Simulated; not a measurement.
ZrTiN2 under changes of volume

One of the cells (10.980 Å³/atom); the others are scaled copies at fixed shape and fractional positions:

```xyz
4
Lattice="1.5739 0.9087 5.1182 -1.5739 0.9087 5.1182 0.0000 -1.8174 5.1182" Properties=species:S:1:pos:R:3 pbc="T T T"
Zr    0.0000    0.0000    7.6772
Ti    0.0000    0.0000    0.0000
N     0.0000    0.0000    3.9357
N     0.0000    0.0000   11.4187
```

The cell comes from a database or a generator and needn't be the stable form of this composition.

| Item | Value |
| --- | --- |
| Program | unnamed code |
| Functional | LDA |
| Potentials or basis | all-electron LAPW, scalar-relativistic |
| Cutoff | 300 eV (chosen from the basis error) |
| Basis error allowed | 0.002 eV/atom |
| k mesh | 10 × 10 × 10 |
| Occupations | fermi-dirac, width 0.05 eV |
| Spin | no spin polarisation |

```csv
volume (Å³/atom),energy over the lowest point (meV/atom),pressure (GPa),largest force (eV/Å)
10.321,0.00,0.4,0.065
10.541,?,?,?
10.760,15.24,-11.0,0.172
10.980,33.72,-15.8,0.218
11.200,58.44,-20.1,0.261
11.419,88.71,-23.9,0.301
11.639,123.95,-27.3,0.337
```

Question: What does the run at 10.541 Å³/atom give?

Answer: Energy over the lowest point 3.73 meV/atom; pressure -5.6 GPa; largest force 0.121 eV/Å.

Worked out: A Birch-Murnaghan fit of order 3 (a polynomial in V^(-2/3)) to the other rows has its minimum at 10.33 Å³/atom with B0 = V·E''(V) = 297 GPa and B' = 4.3 at fixed shape and positions, which overstates the stiffness. It gives 3.74 meV/atom at 10.541 Å³/atom, against the run's 3.73, and -dE/dV = -5.7 GPa, against -5.6.

Energies are extrapolated to zero smearing.

Timing: 7 timed runs behind this (LDA single point; inputs of 4 atoms) took 31 to 34 s of wall time each (median 32 s), on 2 threads of Arm Neoverse V2. Launch command: `dft run input.yaml --threads 2 --pin off --max-ram 8192MiB --backend cpu --events-out ev --progress --plain --runs-dir out`. The hosts were shared, so the times are rough. The program was a development build.
